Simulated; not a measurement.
**RbH: enthalpy against pressure**

RbH, Fm-3m, a = 6.044 Å. The program: PBE, PAW, 420 eV, Γ-centred 8×8×8 mesh on 2 atoms, Gaussian smearing 0.02 eV; no spin polarisation. Cell and atoms are relaxed at each pressure, and no other structure is tried, so the rows at high pressure may lie past a change of phase. y is the enthalpy over the state at zero pressure; there V0 = 27.604 Å³/atom. The pressures are the targets, met within 0.04 GPa.

| P (GPa) | y (eV/atom) |
| --- | --- |
| 0.0 | 0.0000 |
| 3.0 | 0.4686 |
| 8.0 | 1.1235 |
| 15.0 | 1.9060 |
| 30.0 | ? |
| 60.0 | 5.5798 |

Problem. Fit y = c1 P + c2 P² + c3 P³ to the other rows, say what c1 and c2 mean, and predict the missing value.

Solution. Least squares on the rows shown. y = 0.16064 P − 0.0026188 P² + 2.4857×10⁻⁵ P³. Since dH/dP = V, c1 is V0: 0.16064 eV/GPa × 160.2 = 25.735 Å³ against 27.604; c2 = −V0/(2B0) gives B0 = 31 GPa, where a Birch–Murnaghan fit to the volumes of the same runs (not shown) gives 11.6 GPa. The volume falls by 61 % over the range, most steeply at the start, which a cubic can't follow: here c1 isn't V0 and c2 doesn't give B0. Above P = −c2/(3 c3) = 35 GPa the cubic's slope, the volume, would rise with pressure, so the form fails there. At P = 30.0 the fit asked for gives 3.1334 eV/atom. The run gave 3.3118 eV/atom, so the fit is 0.1784 eV/atom too low, 3.2 % of the span of the series, against an rms of 0.0059 eV/atom on the fitted rows. With a term in P⁴ added, a fit to the same known rows (none to spare) predicts 3.5959 eV/atom, which misses by about as much or more on the other side: the known rows don't fix the higher terms.

The mesh isn't the same in all rows (8×8×8, 10×10×10).

Time and hardware: 12 of the runs behind this (inputs of 2 atoms) needed 0.75 to 2.9 s of wall time each (median 1.3 s), on 1 to 2 threads of Arm Neoverse V2 (where recorded). For example: PBE cell relaxation, 1.8 s on 2 threads. Launch command of the longest: `dft run input.yaml --threads 1 --pin off --max-ram 1331MiB --backend cpu --events-out ev --progress --plain --runs-dir out`. Some hosts were shared, so the times are rough. The program was a development build.
